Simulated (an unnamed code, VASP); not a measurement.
One calculation of In, two programs

```
CELL_PARAMETERS angstrom
-1.42403 1.42403 1.42403
1.42403 -1.42403 1.42403
1.42403 1.42403 -1.42403
ATOMIC_POSITIONS crystal
In 0.00000 0.00000 0.00000
```

Alike in both runs: task relaxation of cell and atoms; functional PBE; k mesh 10 × 10 × 10; occupations gaussian, width 0.1 eV; no spin polarisation.

|  | VASP | unnamed code |
| --- | --- | --- |
| version | VASP 6.6.1 | unnamed code |
| potentials or method | VASP PAW PBE potentials, release 64 (In_d) | scalar-relativistic, plane waves, PAW |
| plane-wave cutoff (eV) | 600 | 420 |
| valence electrons in the cell | 13 | 13 |

VASP gave:

```
gap on the k mesh at the Fermi level, each at its own relaxed structure (eV) : none
relaxed volume (Å³/atom)                                                     : 27.43
relaxed cell length with the largest relative difference (Å)                 : 3.291
energy change over the relaxation (meV/atom)                                 : -6093
```

What did the unnamed code give for the same quantities?

gap on the k mesh at the Fermi level, each at its own relaxed structure (eV): none; relaxed volume (Å³/atom): 27.71; relaxed cell length with the largest relative difference (Å): 3.302; energy change over the relaxation (meV/atom): -6086.

A gap of «none» marks a metal or a gap that the smearing closes.

Caveats: the volume moved by over 15 % (VASP). Zero-point motion and thermal expansion aren't in these numbers. PBE usually gives volumes a little too large and moduli too small.

How long it took:

|  | VASP | unnamed code |
| --- | --- | --- |
| wall time | not given | 5.8 s |
| run on | 1 core | 1 thread |
| processor | Intel Xeon Platinum 8481C (Sapphire Rapids) | Intel Xeon 6975P-C (Granite Rapids) |
| launch command | `mpirun -np 1 vasp_std > vasp.out` | `dft run input.yaml --threads 1 --pin off --max-ram 2560MiB --backend cpu --events-out ev --progress --plain --runs-dir out` |

Each run was timed once on a shared host, so it is rough. The unnamed code's time covers its whole relaxation, of 14 steps. The unnamed code was a development build.
